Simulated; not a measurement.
What DFT gives for SrLi$_{2}$GeS$_{4}$

```xyz
8
Lattice="-3.2832 3.2832 3.8899 3.2832 -3.2832 3.8899 3.2832 3.2832 -3.8899" Properties=species:S:1:pos:R:3 pbc="T T T"
Ge    0.0000    0.0000    3.8899
S     1.2847   -1.2847    2.6273
S     1.9985    1.9985    1.2627
S    -1.2847    1.2847    2.6273
S     1.2847    1.2847    5.1526
Sr    0.0000    0.0000    0.0000
Li    0.0000    3.2832    1.9450
Li    3.2832    0.0000    1.9450
```

Level: r2SCAN, no spin polarisation; 500 eV; 6×6×6 Γ-centred mesh; fermi-dirac occupations (width 0.1 eV); the program, fixed geometry.

**Charges.** Bader charges in e: Sr +1.57, Li +0.89, Ge +1.46, S -1.20. In the mean Sr gives up most and S takes most.
**Electronic structure.** The gap is 2.58 eV, direct at the points sampled. A semilocal functional usually gives too small a gap.
**Forces.** Nearly at rest: the largest force is 0.043 eV/Å.
**Formation energy.** -1.44 eV an atom against the elements' usual phases (free molecules for gases, crystals otherwise, with no correction for O₂ or N₂), so it is bound against them; other compounds may still compete. Relaxing would lower it.
**Stress.** The pressure is 0.2 GPa (compression positive), so with the atoms held at these fractions the cell is close to zero pressure.

Origin: a database entry at a rescaled volume.

Cost: the run behind this (8 atoms in its input) took 2.7 min (wall time) on one thread (processor not recorded). The program was a development build.
